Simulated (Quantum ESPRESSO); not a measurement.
# BaF2 (Frankdicksonite) (Fm-3m) in Quantum ESPRESSO: notebook

Aim: see how the results for BaF2 (Frankdicksonite) move with the level of theory and the settings. Levels: PBE, PBEsol, r2SCAN, rev-vdW-DF2. Tasks: band structure, single point, equation of state.

All numbers are computed with Quantum ESPRESSO 7.5; they aren't measurements. Logs are shortened: lines on timing, memory, paths and dates and some standing lists are left out, and cuts for length are marked.

### Step 1. The structure

It takes space group Fm-3m (No. 225, cubic). The conventional cell has a = 6.200 Å, b = 6.200 Å, c = 6.200 Å, α = 90.00°, β = 90.00°, γ = 90.00°. Ba (site symmetry m-3m) is surrounded by 8 F at 2.68 Å. F (site symmetry -43m) has 4 Ba at 2.68 Å as nearest neighbours.

### Step 2. Band structure, PBE, spin-orbit coupling, no magnetisation

The input, pw.in:

```
&CONTROL
  calculation = 'scf'
  prefix = 'pwscf'
  outdir = './tmp'
  pseudo_dir = './pseudo'
  tprnfor = .true.
  tstress = .true.
  disk_io = 'low'
/
&SYSTEM
  ibrav = 0
  A = 4.38413275
  nat = 3
  ntyp = 2
  ecutwfc = 84
  nbnd = 38
  occupations = 'smearing'
  smearing = 'fd'
  degauss = 0.00367493
  noncolin = .true.
  lspinorb = .true.
/
&ELECTRONS
  conv_thr = 6d-10
  electron_maxstep = 120
  mixing_beta = 0.5
/
ATOMIC_SPECIES
Ba   137.3270 Ba.upf
F     18.9984 F.upf
CELL_PARAMETERS alat
   0.0000000000    0.7071067818    0.7071067818
   0.7071067818    0.0000000000    0.7071067818
   0.7071067818    0.7071067818    0.0000000000
ATOMIC_POSITIONS alat
Ba     0.0000000000    0.0000000000    0.0000000000
F      1.0606601728    1.0606601728    1.0606601728
F      0.3535533909    0.3535533909    0.3535533909
K_POINTS automatic
8 8 8 0 0 0
```

The input, bands.in:

```
&CONTROL
  calculation = 'bands'
  prefix = 'pwscf'
  outdir = './tmp'
  pseudo_dir = './pseudo'
  disk_io = 'low'
  verbosity = 'high'
/
&SYSTEM
  ibrav = 0
  A = 4.38413275
  nat = 3
  ntyp = 2
  ecutwfc = 84
  nbnd = 38
  occupations = 'smearing'
  smearing = 'fd'
  degauss = 0.00367493
  noncolin = .true.
  lspinorb = .true.
/
&ELECTRONS
  conv_thr = 1d-08
  electron_maxstep = 120
  mixing_beta = 0.5
  diago_full_acc = .true.
/
ATOMIC_SPECIES
Ba   137.3270 Ba.upf
F     18.9984 F.upf
CELL_PARAMETERS alat
   0.0000000000    0.7071067818    0.7071067818
   0.7071067818    0.0000000000    0.7071067818
   0.7071067818    0.7071067818    0.0000000000
ATOMIC_POSITIONS alat
Ba     0.0000000000    0.0000000000    0.0000000000
F      1.0606601728    1.0606601728    1.0606601728
F      0.3535533909    0.3535533909    0.3535533909
K_POINTS crystal
60
 0.0000000000  0.0000000000  0.0000000000 1
 0.0625000000  0.0000000000  0.0625000000 1
 0.1250000000  0.0000000000  0.1250000000 1
 0.1875000000  0.0000000000  0.1875000000 1
 0.2500000000  0.0000000000  0.2500000000 1
 0.3125000000  0.0000000000  0.3125000000 1
 0.3750000000  0.0000000000  0.3750000000 1
 0.4375000000  0.0000000000  0.4375000000 1
 0.5000000000  0.0000000000  0.5000000000 1
 0.5000000000  0.0625000000  0.5625000000 1
 0.5000000000  0.1250000000  0.6250000000 1
 0.5000000000  0.1875000000  0.6875000000 1
 0.5000000000  0.2500000000  0.7500000000 1
 0.4375000000  0.3125000000  0.7500000000 1
 0.3750000000  0.3750000000  0.7500000000 1
 0.3375000000  0.3375000000  0.6750000000 1
 0.3000000000  0.3000000000  0.6000000000 1
 0.2625000000  0.2625000000  0.5250000000 1
 0.2250000000  0.2250000000  0.4500000000 1
 0.1875000000  0.1875000000  0.3750000000 1
 0.1500000000  0.1500000000  0.3000000000 1
 0.1125000000  0.1125000000  0.2250000000 1
 0.0750000000  0.0750000000  0.1500000000 1
 0.0375000000  0.0375000000  0.0750000000 1
 0.0000000000  0.0000000000  0.0000000000 1
 0.0625000000  0.0625000000  0.0625000000 1
 0.1250000000  0.1250000000  0.1250000000 1
 0.1875000000  0.1875000000  0.1875000000 1
 0.2500000000  0.2500000000  0.2500000000 1
 0.3125000000  0.3125000000  0.3125000000 1
 0.3750000000  0.3750000000  0.3750000000 1
 0.4375000000  0.4375000000  0.4375000000 1
 0.5000000000  0.5000000000  0.5000000000 1
 0.5250000000  0.4500000000  0.5250000000 1
 0.5500000000  0.4000000000  0.5500000000 1
 0.5750000000  0.3500000000  0.5750000000 1
 0.6000000000  0.3000000000  0.6000000000 1
 0.6250000000  0.2500000000  0.6250000000 1
 0.5833333333  0.2500000000  0.6666666667 1
 0.5416666667  0.2500000000  0.7083333333 1
 0.5000000000  0.2500000000  0.7500000000 1
 0.5000000000  0.2857142857  0.7142857143 1
 0.5000000000  0.3214285714  0.6785714286 1
 0.5000000000  0.3571428571  0.6428571429 1
 0.5000000000  0.3928571429  0.6071428571 1
 0.5000000000  0.4285714286  0.5714285714 1
 0.5000000000  0.4642857143  0.5357142857 1
 0.5000000000  0.5000000000  0.5000000000 1
 0.4821428571  0.4821428571  0.5357142857 1
 0.4642857143  0.4642857143  0.5714285714 1
 0.4464285714  0.4464285714  0.6071428571 1
 0.4285714286  0.4285714286  0.6428571429 1
 0.4107142857  0.4107142857  0.6785714286 1
 0.3928571429  0.3928571429  0.7142857143 1
 0.3750000000  0.3750000000  0.7500000000 1
 0.6250000000  0.2500000000  0.6250000000 1
 0.5937500000  0.1875000000  0.5937500000 1
 0.5625000000  0.1250000000  0.5625000000 1
 0.5312500000  0.0625000000  0.5312500000 1
 0.5000000000  0.0000000000  0.5000000000 1
```

Potentials or basis: PseudoDojo 0.4 FR PBE standard.

Launch:

```bash
$ OMP_NUM_THREADS=1 pw.x -in pw.in > pw.out
$ OMP_NUM_THREADS=1 pw.x -in bands.in > bands.out
```

pw.out:

```text
This program is part of the open-source Quantum ESPRESSO suite
     for quantum simulation of materials; please cite
[... 9 lines left out ...]
     --------------------
     sticks:   dense  smooth     PW     G-vecs:    dense   smooth      PW
     Sum        1585    1585    451                41703    41703    6423

     Using Slab Decomposition

     bravais-lattice index     =            0
     lattice parameter (alat)  =       8.2848  a.u.
     unit-cell volume          =     402.0987 (a.u.)^3
     number of atoms/cell      =            3
     number of atomic types    =            2
     number of electrons       =        24.00
     number of Kohn-Sham states=           38
     kinetic-energy cutoff     =      84.0000  Ry
     charge density cutoff     =     336.0000  Ry
     scf convergence threshold =      6.0E-10
     mixing beta               =       0.5000
     number of iterations used =            8  plain     mixing
     Exchange-correlation= PBE
                           (   1   4   3   4   0   0   0)
     Non magnetic calculation with spin-orbit

     celldm(1)=   8.284810  celldm(2)=   0.000000  celldm(3)=   0.000000
     celldm(4)=   0.000000  celldm(5)=   0.000000  celldm(6)=   0.000000

     crystal axes: (cart. coord. in units of alat)
               a(1) = (   0.000000   0.707107   0.707107 )
               a(2) = (   0.707107   0.000000   0.707107 )
               a(3) = (   0.707107   0.707107   0.000000 )

     reciprocal axes: (cart. coord. in units 2 pi/alat)
               b(1) = ( -0.707107  0.707107  0.707107 )
               b(2) = (  0.707107 -0.707107  0.707107 )
               b(3) = (  0.707107  0.707107 -0.707107 )

     PseudoPot. # 1 for Ba read from file:
     Ba.upf
     Pseudo is Norm-conserving + core correction, Zval = 10.0
     Generated using ONCVPSP code by D. R. Hamann
     Using radial grid of 1958 points, 10 beta functions with:
                l(1) =   0
                l(2) =   0
                l(3) =   1
                l(4) =   1
                l(5) =   1
                l(6) =   1
                l(7) =   2
                l(8) =   2
                l(9) =   2
               l(10) =   2

     PseudoPot. # 2 for F  read from file:
     F.upf
     Pseudo is Norm-conserving + core correction, Zval =  7.0
     Generated using ONCVPSP code by D. R. Hamann
     Using radial grid of  832 points,  8 beta functions with:
                l(1) =   0
                l(2) =   0
                l(3) =   1
                l(4) =   1
                l(5) =   1
                l(6) =   1
                l(7) =   2
                l(8) =   2

     atomic species   valence    mass     pseudopotential
     Ba               10.00   137.32700     Ba( 1.00)
     F                 7.00    18.99840     F ( 1.00)

     48 Sym. Ops., with inversion, found

   Cartesian axes

     site n.     atom                  positions (alat units)
         1        Ba     tau(   1) = (   0.0000000   0.0000000   0.0000000  )
         2        F      tau(   2) = (   1.0606602   1.0606602   1.0606602  )
         3        F      tau(   3) = (   0.3535534   0.3535534   0.3535534  )

     number of k points=    29  Fermi-Dirac smearing, width (Ry)=  0.0037
                       cart. coord. in units 2pi/alat
        k(    1) = (   0.0000000   0.0000000   0.0000000), wk =   0.0019531
        k(    2) = (   0.0883883   0.0883883  -0.0883883), wk =   0.0156250
        k(    3) = (   0.1767767   0.1767767  -0.1767767), wk =   0.0156250
        k(    4) = (   0.2651650   0.2651650  -0.2651650), wk =   0.0156250
        k(    5) = (  -0.3535534  -0.3535534   0.3535534), wk =   0.0078125
        k(    6) = (   0.1767767   0.0000000   0.0000000), wk =   0.0117188
[... 21 lines left out ...]
        k(   28) = (  -0.7071068   0.1767767   0.0000000), wk =   0.0234375
        k(   29) = (  -0.7071068   0.3535534   0.0000000), wk =   0.0117188

     Dense  grid:    41703 G-vectors     FFT dimensions: (  50,  50,  50)

     Initial potential from superposition of free atoms

     starting charge      23.9834, renormalised to      24.0000
     Starting wfcs are   26 randomized atomic wfcs +   12 random wfcs

     Self-consistent Calculation

     iteration #  1     ecut=    84.00 Ry     beta= 0.50
     Davidson diagonalization with overlap
     ethr =  1.00E-02,  avg # of iterations =  6.6

     total energy              =    -155.20846970 Ry
     estimated scf accuracy    <       0.41628458 Ry

     iteration #  2     ecut=    84.00 Ry     beta= 0.50
     Davidson diagonalization with overlap
     ethr =  1.73E-03,  avg # of iterations =  2.3

     total energy              =    -155.32316220 Ry
     estimated scf accuracy    <       0.08833057 Ry

     iteration #  3     ecut=    84.00 Ry     beta= 0.50
     Davidson diagonalization with overlap
     ethr =  3.68E-04,  avg # of iterations =  2.4

     total energy              =    -155.33958419 Ry
     estimated scf accuracy    <       0.00613148 Ry

     iteration #  4     ecut=    84.00 Ry     beta= 0.50
     Davidson diagonalization with overlap
     ethr =  2.55E-05,  avg # of iterations =  3.4

     total energy              =    -155.34004801 Ry
     estimated scf accuracy    <       0.00010007 Ry

     iteration #  5     ecut=    84.00 Ry     beta= 0.50
     Davidson diagonalization with overlap
     ethr =  4.17E-07,  avg # of iterations =  4.7

     total energy              =    -155.34004570 Ry
     estimated scf accuracy    <       0.00002876 Ry

     iteration #  6     ecut=    84.00 Ry     beta= 0.50
     Davidson diagonalization with overlap
     ethr =  1.20E-07,  avg # of iterations =  2.0

     total energy              =    -155.34004561 Ry
     estimated scf accuracy    <       0.00001727 Ry

     iteration #  7     ecut=    84.00 Ry     beta= 0.50
     Davidson diagonalization with overlap
     ethr =  7.20E-08,  avg # of iterations =  2.0

     total energy              =    -155.34004790 Ry
     estimated scf accuracy    <       0.00000027 Ry

     iteration #  8     ecut=    84.00 Ry     beta= 0.50
     Davidson diagonalization with overlap
     ethr =  1.14E-09,  avg # of iterations =  2.0

     total energy              =    -155.34004794 Ry
     estimated scf accuracy    <          7.1E-09 Ry

     iteration #  9     ecut=    84.00 Ry     beta= 0.50
     Davidson diagonalization with overlap
     ethr =  2.98E-11,  avg # of iterations =  2.0

     total energy              =    -155.34004794 Ry
     estimated scf accuracy    <          7.5E-09 Ry

     iteration # 10     ecut=    84.00 Ry     beta= 0.50
     Davidson diagonalization with overlap
     ethr =  2.98E-11,  avg # of iterations =  2.0

     End of self-consistent calculation

          k = 0.0000 0.0000 0.0000 (  5209 PWs)   bands (ev):

   -19.8009 -19.8009 -15.6543 -15.6543 -15.5982 -15.5982  -6.0729  -6.0729
    -4.0312  -4.0312  -4.0312  -4.0312   1.7071   1.7071   1.7492   1.7492
     1.7492   1.7492   3.0431   3.0431   3.1726   3.1726   3.1726   3.1726
    10.0292  10.0292  12.4568  12.4568  12.4568  12.4568  14.6191  14.6191
    14.6191  14.6191  14.7065  14.7065  18.3009  18.3009

          k = 0.0884 0.0884-0.0884 (  5179 PWs)   bands (ev):

   -19.7715 -19.7715 -15.6693 -15.6693 -15.6353 -15.6353  -6.0888  -6.0888
    -4.0657  -4.0657  -4.0597  -4.0597   1.7833   1.7833   1.8168   1.8168
     1.8989   1.8989   2.9815   2.9815   3.1040   3.1040   3.1549   3.1549
    10.3792  10.3792  12.4445  12.4445  12.4450  12.4450  14.4522  14.4522
    14.6354  14.6354  14.6980  14.6980  17.8252  17.8252

          k = 0.1768 0.1768-0.1768 (  5219 PWs)   bands (ev):

   -19.6981 -19.6981 -15.7464 -15.7464 -15.6870 -15.6870  -6.1256  -6.1256
    -4.1419  -4.1419  -4.1263  -4.1263   1.9334   1.9334   1.9701   1.9701
     2.2894   2.2894   2.7928   2.7928   3.0255   3.0255   3.1238   3.1238
    11.1840  11.1840  12.4297  12.4297  12.4328  12.4328  14.0379  14.0379
    14.6924  14.6924  14.7416  14.7416  16.8777  16.8777

          k = 0.2652 0.2652-0.2652 (  5237 PWs)   bands (ev):

   -19.6206 -19.6206 -15.8504 -15.8504 -15.7162 -15.7162  -6.1599  -6.1599
    -4.2096  -4.2096  -4.1899  -4.1899   2.0704   2.0704   2.1035   2.1035
     2.6112   2.6112   2.6945   2.6945   2.9898   2.9898   3.1156   3.1156
    11.9387  11.9387  12.4330  12.4330  12.4425  12.4425  13.4745  13.4745
    14.7831  14.7831  14.8213  14.8213  16.7536  16.7536

          k =-0.3536-0.3536 0.3536 (  5210 PWs)   bands (ev):

   -19.5872 -19.5872 -15.8956 -15.8956 -15.7276 -15.7276  -6.1736  -6.1736
    -4.2356  -4.2356  -4.2154  -4.2154   2.1216   2.1216   2.1507   2.1507
     2.5593   2.5593   2.8381   2.8381   2.9950   2.9950   3.1211   3.1211
    12.3441  12.3441  12.4391  12.4391  12.4776  12.4776  12.9900  12.9900
    14.8348  14.8348  14.8685  14.8685  17.1801  17.1801

          k = 0.1768 0.0000 0.0000 (  5197 PWs)   bands (ev):

   -19.7617 -19.7617 -15.6723 -15.6723 -15.6496 -15.6496  -6.0947  -6.0947
    -4.1039  -4.1039  -4.0416  -4.0416   1.8397   1.8397   1.8531   1.8531
     1.9125   1.9125   2.8682   2.8682   3.1210   3.1210   3.1967   3.1967
    10.4916  10.4916  12.2748  12.2748  12.6183  12.6183  14.3040  14.3040
    14.6759  14.6759  14.7438  14.7438  18.3629  18.3629
[... 155 lines left out ...]
   -19.5231 -19.5231 -15.8996 -15.8996 -15.8304 -15.8304  -6.2109  -6.2109
    -4.3877  -4.3877  -4.1627  -4.1627   2.0126   2.0126   2.5594   2.5594
     2.6725   2.6725   2.9048   2.9048   2.9892   2.9892   3.0727   3.0727
    10.8576  10.8576  12.8095  12.8095  13.0872  13.0872  13.5828  13.5828
    15.1111  15.1111  16.9229  16.9229  17.3631  17.3631

          k = 0.0000-0.3536 0.5303 (  5230 PWs)   bands (ev):

   -19.5344 -19.5344 -15.8607 -15.8607 -15.8510 -15.8510  -6.2022  -6.2022
    -4.3462  -4.3462  -4.1932  -4.1932   2.1260   2.1260   2.4807   2.4807
     2.5708   2.5708   2.8866   2.8866   2.9304   2.9304   3.1442   3.1442
    11.0127  11.0127  12.8270  12.8270  13.0701  13.0701  13.2967  13.2967
    14.9958  14.9958  16.4751  16.4751  17.7985  17.7985

          k =-0.7071 0.1768 0.0000 (  5242 PWs)   bands (ev):

   -19.5117 -19.5117 -15.9425 -15.9425 -15.8048 -15.8048  -6.2238  -6.2238
    -4.4468  -4.4468  -4.1064  -4.1064   1.8360   1.8360   2.7234   2.7234
     2.8543   2.8543   2.8979   2.8979   2.9208   2.9208   3.0538   3.0538
    10.6381  10.6381  12.4909  12.4909  13.4960  13.4960  14.1942  14.1942
    15.2355  15.2355  17.2475  17.2475  17.9501  17.9515

          k =-0.7071 0.3536 0.0000 (  5220 PWs)   bands (ev):

   -19.5117 -19.5117 -15.8775 -15.8775 -15.8716 -15.8716  -6.2157  -6.2157
    -4.3889  -4.3889  -4.1798  -4.1798   2.0061   2.0061   2.5842   2.5842
     2.8396   2.8396   2.9133   2.9133   2.9184   2.9184   3.0227   3.0227
    10.8049  10.8049  13.0093  13.0093  13.1475  13.1475  13.1935  13.1935
    15.2441  15.2441  17.9260  17.9260  17.9873  17.9874

     the Fermi energy is     9.1175 ev

!    total energy              =    -155.34004794 Ry
     estimated scf accuracy    <          1.8E-11 Ry
     smearing contrib. (-TS)   =      -0.00000000 Ry
     internal energy E=F+TS    =    -155.34004794 Ry

     The total energy is F=E-TS. E is the sum of the following terms:
     one-electron contribution =     -55.85256336 Ry
     hartree contribution      =      42.00174339 Ry
     xc contribution           =     -35.72901437 Ry
     ewald contribution        =    -105.76021360 Ry

     convergence has been achieved in  10 iterations

     Forces acting on atoms (cartesian axes, Ry/au):

     atom    1 type  1   force =    -0.00000000    0.00000000    0.00000000
     atom    2 type  2   force =    -0.00000000   -0.00000000   -0.00000000
     atom    3 type  2   force =    -0.00000000    0.00000000    0.00000000

     Total force =     0.000000     Total SCF correction =     0.000000

     Computing stress (Cartesian axis) and pressure

          total   stress  (Ry/bohr**3)                   (kbar)     P=       17.01
   0.00011562  -0.00000000  -0.00000000           17.01       -0.00       -0.00
  -0.00000000   0.00011562  -0.00000000           -0.00       17.01       -0.00
   0.00000000  -0.00000000   0.00011562            0.00       -0.00       17.01

=------------------------------------------------------------------------------=
   JOB DONE.
=------------------------------------------------------------------------------=
```

Wall time 9.1 min (1 thread of Arm Neoverse V1, shared host); peak memory 0.44 GiB.

Results:

| Property | Result |
| --- | --- |
| Free energy | -2113.5090 eV |
| Pressure | 1.7 GPa |
| Band gap on the k mesh | 6.80 eV, indirect (least direct gap 6.86 eV) |
| Band gap along the path | 6.80 eV, indirect (least direct gap 6.86 eV) |

Levels at the corners of the path, in eV from the valence-band top:
```csv
point,band 20,band 21,band 22,band 23,band 24,band 25,band 26,band 27,band 28,band 29
Γ,-0.19,-0.06,-0.06,-0.06,-0.06,6.80,6.80,9.23,9.23,9.23
X,-0.35,-0.27,-0.27,-0.15,-0.15,7.27,7.27,9.04,9.04,10.71
W,-0.32,-0.31,-0.31,-0.21,-0.21,7.57,7.57,9.78,9.78,9.92
K,-0.35,-0.22,-0.22,-0.17,-0.17,7.56,7.56,9.40,9.40,9.97
Γ,-0.19,-0.06,-0.06,-0.06,-0.06,6.80,6.80,9.23,9.23,9.23
L,-0.39,-0.24,-0.24,-0.11,-0.11,9.11,9.11,9.21,9.21,9.25
U,-0.35,-0.22,-0.22,-0.17,-0.17,7.56,7.56,9.40,9.40,9.97
W,-0.32,-0.31,-0.31,-0.21,-0.21,7.57,7.57,9.78,9.78,9.92
L,-0.39,-0.24,-0.24,-0.11,-0.11,9.11,9.11,9.21,9.21,9.25
K,-0.35,-0.22,-0.22,-0.17,-0.17,7.56,7.56,9.40,9.40,9.97
U,-0.35,-0.22,-0.22,-0.17,-0.17,7.56,7.56,9.40,9.40,9.97
X,-0.35,-0.27,-0.27,-0.15,-0.15,7.27,7.27,9.04,9.04,10.71
```

(Continued in part 2 of 3.)
